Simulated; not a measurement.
## Piezoelectric tensor of BP

These are results of DFT PBE, scalar-relativistic, plane waves, PAW, not measurements. Settings: 420 eV plane-wave cutoff, Γ-centred 12×12×6 mesh, fixed occupations. No spin polarisation.

Equilibrium structure at this level:
```
B P
1.0
     3.19971    0.00000    0.00000
    -1.59985    2.77103    0.00000
     0.00000    0.00000    5.30553
B P
2 2
Direct
  0.66667 0.33333 0.50038
  0.33333 0.66667 0.00038
  0.66667 0.33333 0.87462
  0.33333 0.66667 0.37462
```

It was relaxed at this level from a Materials Project cell.

**Question.** Give the relaxed-ion proper piezoelectric stress tensor e_iJ (C/m², Voigt columns xx yy zz yz xz xy).

**Answer.**
```
x    0.000  0.000  0.000  0.000  0.100  0.000
y    0.000  0.000  0.000  0.100  0.000  0.000
z    0.132  0.132 -0.319  0.000  0.000  0.000
```
Signs follow the orientation of the cell as given.

**Question.** With the elastic constants (GPa, Voigt order)
```
401.8  57.1  23.7   0.0   0.0   0.0
 57.1 401.8  23.7   0.0   0.0   0.0
 23.7  23.7 449.3   0.0   0.0   0.0
  0.0   0.0   0.0 134.2   0.0   0.0
  0.0   0.0   0.0   0.0 134.2   0.0
  0.0   0.0   0.0   0.0   0.0 172.3
```
find the strain coefficients d = e·C⁻¹ (pC/N).

**Answer.**
```
x    0.00  0.00  0.00  0.00  0.75  0.00
y    0.00  0.00  0.00  0.75  0.00  0.00
z    0.32  0.32 -0.74  0.00  0.00  0.00
```

The PBE elastic-constant run behind this (4 atoms in its input) took 1.9 min on one thread of AMD EPYC 9R45 (Zen 5), with a peak memory of 0.54 GiB. Command: `dft run input.yaml --threads 1 --pin off --max-ram 2560MiB --backend cpu --events-out ev --progress --plain --runs-dir out`. The host was shared with other jobs. The program was a development build.
